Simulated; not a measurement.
YAu: enthalpy against pressure

YAu, Pm-3m, a = 3.585 Å. The structure is a COD entry; whether it is the stable form wasn't checked. The program: r2SCAN, PAW, 500 eV, Γ-centred 12×12×12 mesh on 2 atoms, Gaussian smearing 0.10 eV; no spin polarisation. Cell and atoms are relaxed at each pressure, and no other structure is tried, so the rows at high pressure may lie past a change of phase. y is the enthalpy over the state at zero pressure; there V0 = 23.037 Å³/atom. The pressures are the targets, met within 0.05 GPa.

```
P (GPa) y (eV/atom)
   -3.0      -0.4385
    0.0       0.0000
    3.0       0.4249
    8.0            ?
   15.0       2.0220
   30.0       3.8550
   60.0       7.1669
```

Task: Fit y = c1 P + c2 P² + c3 P³ to the other rows, say what c1 and c2 mean, and predict the missing value.

Result: Least squares on the rows shown. y = 0.14295 P − 0.00057431 P² + 3.0453×10⁻⁶ P³. Since dH/dP = V, c1 is V0: 0.14295 eV/GPa × 160.2 = 22.901 Å³ against 23.037; c2 = −V0/(2B0) gives B0 = 124 GPa, where a Birch–Murnaghan fit to the volumes of the same runs (not shown) gives 96 GPa: a cubic over this range folds the higher terms into c2. At P = 8.0 the fit asked for gives 1.1084 eV/atom. The run gave 1.1081 eV/atom, so the fit is 0.0003 eV/atom too high, within the rms miss on the fitted rows (0.0026 eV/atom).

The mesh isn't the same in all rows (12×12×12, 14×14×14). Spin–orbit coupling is left out, which can shift energies with elements as heavy as these.

Timing: 7 of the runs behind this (inputs of 2 atoms) took 33 to 44 s of wall time each (median 36 s), on one thread of Arm Neoverse V2. Of these: r2SCAN cell relaxation, 44 s. Launch command: `dft run input.yaml --threads 1 --pin off --max-ram 2560MiB --backend cpu --events-out ev --progress --plain --runs-dir out`. The hosts were shared with other jobs. The program was a development build.
